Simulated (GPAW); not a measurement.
Runs of GPAW 26.7.0 on TiSeS. It takes space group P3m1 (No. 156, trigonal). The conventional cell has a = 3.488 Å, b = 3.488 Å, c = 6.182 Å, α = 90.00°, β = 90.00°, γ = 120.00°. Se (site symmetry 3m) has 3 Ti at 2.57 Å as nearest neighbours. Ti (site symmetry 3m) is surrounded by 3 S at 2.41 Å and 3 Se at 2.57 Å. S (site symmetry 3m) has 3 Ti at 2.41 Å as nearest neighbours. The cell comes from a database or a generator and needn't be the stable form of this composition.

```csv
level,U,gap on the mesh (eV),pressure (GPa),largest force (eV/Å)
PBEsol+U,Ti d U = 2 eV,-,-1.5,0.08
PBEsol+U,Ti d U = 1 eV,-,-2.1,0.08
PBEsol,-,-,-2.7,0.15
PBEsol+U,Ti d U = 6 eV,(c),1.4,0.39
PBEsol+U,Ti d U = 8 eV,(b),2.8,(a)
```

Alike in all rows: task band structure; potentials or basis PAW data sets generated in the run's folder for this functional, pw; no spin polarisation; cell as given; k mesh 8 × 8 × 4; cutoff (eV) 600; smearing fermi-dirac 0.05 eV.

Problem. Estimate the missing entries.

Solution. (a) 0.56; (b) 0.73; (c) 0.38.

Caveats: this functional lacks dispersion, which binds the layers, so the pressure and a relaxed spacing across them are unreliable; U without spin polarisation on a metal has little footing (some runs).

A k mesh can miss the band edges, and the runs leave out spin-orbit coupling on Se.

Wall-clock times with 3 atoms in the input: PBEsol band structure, 64 s; PBEsol+U band structure (4 runs), 63 to 71 s each. They ran on one thread of Arm Neoverse V2. Each time covers all that its run computed. The hosts were shared with other jobs.
